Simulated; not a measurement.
# CdTe: what symmetry allows forces and stress to be

```xyz
4
Lattice="4.8899 0.0000 0.0000 -2.4449 4.2347 0.0000 0.0000 0.0000 7.5673" Properties=species:S:1:pos:R:3 pbc="T T T"
Cd    0.0000    2.8232    0.2516
Cd    2.4449    1.4116    4.0353
Te    0.0000    2.8232    2.5861
Te    2.4449    1.4116    6.3698
```

Theory: DFT PBE, scalar-relativistic, plane waves, PAW.

Cutoff 420 eV; k points 9×9×6 on the computed 4-atom cell (Γ-centred); Gaussian smearing, width 0.05 eV; no spin polarisation.

This distorted cell has space group P6_3mc, with 12 operations.

Without a calculation: in which directions can each atom feel a force?

A force must be left unchanged by every operation that keeps its atom in place, so it lies in the space that those operations leave fixed. Atoms that the group maps onto each other feel forces of one size.
```json
{"atom": "Cd1", "site symmetry": "3m.", "operations at the site": "6", "equivalent to atom": "1", "allowed force (Cartesian)": "along (0.00, 0.00, 1.00)"}
{"atom": "Cd2", "site symmetry": "3m.", "operations at the site": "6", "equivalent to atom": "1", "allowed force (Cartesian)": "along (0.00, 0.00, 1.00)"}
{"atom": "Te3", "site symmetry": "3m.", "operations at the site": "6", "equivalent to atom": "3", "allowed force (Cartesian)": "along (0.00, 0.00, 1.00)"}
{"atom": "Te4", "site symmetry": "3m.", "operations at the site": "6", "equivalent to atom": "3", "allowed force (Cartesian)": "along (0.00, 0.00, 1.00)"}
```

That leaves 2 independent force components of 12, tied by 1 condition that the forces sum to zero, so 1 remains. A relaxation in this cell that keeps the symmetry moves the atoms in these directions alone.

And the stress tensor?

It must be invariant under the point group, which leaves 2 independent components: yz, xz, xy vanish; xx = yy.

Do the computed values obey this?

Yes. Forces (eV/Å):
```
Cd1  0.000  0.000 -5.705
Cd2  0.000  0.000 -5.705
Te3  0.000  0.000  5.705
Te4  0.000  0.000  5.705
```

Stress (GPa, compression positive, xx yy zz yz xz xy): -3.43 -3.43 22.17 0.00 0.00 0.00. The program imposes the same operations on density, forces and stress, so this confirms the analysis and is no independent test of the calculation.

This wurtzite form isn't the usual stable structure of the compound.

The PBE single point behind this (4 atoms in its input) took 30 s of wall time on one thread (processor not recorded). The program was a development build.
